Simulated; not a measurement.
A plane-wave DFT run (scalar-relativistic PAW potentials unless the input names others): input and command.

```yaml
crystal:
  lattice:
    - [6.451812862, 0.0, 0.0]
    - [0.0, 3.6224438893, 0.0]
    - [0.0, 0.0, 4.9637974124]
  atoms:
    - { symbol: Ti, position: [0.6761122807, 0.25, 0.3907324871] }
    - { symbol: Ti, position: [0.3238877193, 0.75, 0.6294133794] }
    - { symbol: Ti, position: [0.8238877193, 0.75, 0.8705866206] }
    - { symbol: Ti, position: [0.1761122807, 0.25, 0.1294133794] }
    - { symbol: Si, position: [0.54412113, 0.25, 0.8536272412] }
    - { symbol: Si, position: [0.45587887, 0.75, 0.1463727588] }
    - { symbol: Si, position: [0.95587887, 0.75, 0.3536272412] }
    - { symbol: Si, position: [0.04412113, 0.25, 0.6463727588] }
basis:
  ecutwfc: 420
kpoints:
  mp_grid: { grid: [6, 12, 8] }
hamiltonian:
  xc: pbesol
  pseudopotentials: { kind: nc }
scf:
  occupations: { method: gaussian, width: 0.15 }
  max_iter: 100
output:
  forces: true
  eigenvalues: true
  stress: true
magnetization:
  spin_polarized: true
  spin_orbit: true
```

```bash
dft run input.yaml --threads 2 --pin off --max-ram 5120MiB --backend cpu --events-out ev --progress --plain --runs-dir out
```

Problem. Will this input run?

Solution. The program refuses it, because of spin-orbit coupling on scalar files and without noncollinear: true (magnetization: not typed → {"spin_polarized": true, "spin_orbit": true}; hamiltonian.pseudopotentials: not typed → {"kind": "nc"}). Without those keys it is accepted.

Abridged log:
```
Error: 2 input errors — fix all and re-run
  1. inconsistent input (magnetization.spin_orbit, magnetization.noncollinear): true requires noncollinear: true — spin–orbit coupling acts on 2-spinor wavefunctions; set both flags
  2. inconsistent input (magnetization.spin_orbit, hamiltonian.pseudopotentials.kind): true requires a fully-relativistic hamiltonian.pseudopotentials.kind (nc_fr or paw_fr), or kind: all_electron without datasets and paw, which then solves Dirac's equation on LAPW. paw_fr resolves this project's PAW files (source: dft) by j as it reads them
```